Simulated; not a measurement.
**InTe: further runs on the relaxed cell**

An exercise on one series of results from a longer session: the logs are not shown, and one member is left open.

Program: an electronic-structure code. Level of theory: DFT PBE, scalar-relativistic, plane waves, PAW. These are calculated values, not measurements.

1 further run of the same task is left out (set aside as unsound or not needed).

### The structure to begin with

Symmetry: Fm-3m, No. 225, cubic system. The conventional cell has a = 6.287 Å, b = 6.287 Å, c = 6.287 Å, α = 90.00°, β = 90.00°, γ = 90.00°. In (site symmetry m-3m) is surrounded by 6 Te at 3.14 Å. Around Te (site symmetry m-3m) lie 6 In at 3.14 Å.

Structure file:

```xyz
2
Lattice="0.0000 3.1434 3.1434 3.1434 0.0000 3.1434 3.1434 3.1434 0.0000" Properties=species:S:1:pos:R:3 pbc="T T T"
In    0.0000    0.0000    0.0000
Te    3.1434    3.1434    3.1434
```

This cell was relaxed beforehand with the same method: volume 31.06 Å³/atom, gap on the mesh none (metal).

Set-up of the first run:

Input file input.yaml:

```yaml
crystal:
  lattice:
    - [0.0, 3.1433782206, 3.1433782206]
    - [3.1433782206, 0.0, 3.1433782206]
    - [3.1433782206, 3.1433782206, 0.0]
  atoms:
    - { symbol: In, position: [0.0, 0.0, 0.0] }
    - { symbol: Te, position: [0.5, 0.5, 0.5] }
basis:
  ecutwfc: 420
kpoints:
  mp_grid: { grid: [12, 12, 12] }
  band_path:
    path:
      - [[0.0, 0.0, 0.0], [0.5, 0.0, 0.5], [0.625, 0.25, 0.625]]
      - [[0.375, 0.375, 0.75], [0.0, 0.0, 0.0], [0.5, 0.5, 0.5], [0.5, 0.25, 0.75], [0.5, 0.0, 0.5]]
    npoints: 14
hamiltonian:
  xc: pbe
scf:
  occupations: { method: gaussian, width: 0.1 }
  n_extra_bands: 6
output:
  forces: true
  stress: true
  eigenvalues: true
  populations: true
  dos: { projected: true, de: 0.02, nscf_kmesh: { grid: [18, 18, 18] } }
  bader: true
  write_density: true
  write_potential: true
  elf: true
  volumetric_format: npy
```

Started as:

```sh
$ dft run input.yaml --threads 1 --pin off --max-ram 2560MiB --backend cpu --events-out ev --progress --plain --runs-dir out
```

Among the steps run: Static run: bands, density of states and charges; Back to the database's cell; The cell scaled to 0.97 of its volume; Volume × 1.03; Point at V/V0 = 0.94; Volume × 1.06; Volume × 0.91; Point at V/V0 = 1.10; Point at V/V0 = 0.88.

One of the session's tables, all rows but one given; the rest of the session is left out.

It belongs to the step «Fit of the equation of state». 

```
volume (Å³/atom)  energy above the lowest point (meV/atom)  pressure (GPa)
          27.332                                      71.0            6.97
          28.264                                      37.2            4.73
          29.196                                      15.3            2.85
          30.127                                       3.5            1.29
          31.059                                       0.0            0.00
          31.991                                       3.4           -1.08
          32.923                                         ?               ?
          34.165                                      31.7           -2.94
```

Q: Estimate the row for volume (Å³/atom) = 32.923 from the others.

Worked estimate for «energy above the lowest point (meV/atom)». A straight line through the neighbours (31.991, 3.4) and (34.165, 31.7) gives 3.4 + (31.7 − 3.4) × (32.923 − 31.991) / (34.165 − 31.991) = 15.5; a parabola fitted to 3 rows on both sides gives 12.0.

The run gave: energy above the lowest point (meV/atom): 12.4; pressure (GPa): -1.97. In «energy above the lowest point (meV/atom)» the line misses by +3.1 and the parabola by -0.4.

Wall-clock times with 2 atoms in the input, where recorded: PBE single point (9 runs), 4.4 to 28 s each on one thread (processor not recorded); PBE cell relaxation, 13 s on one thread of Intel Xeon 6975P-C (Granite Rapids). This isn't a like-for-like benchmark. Some hosts were shared, and the program was a development build.
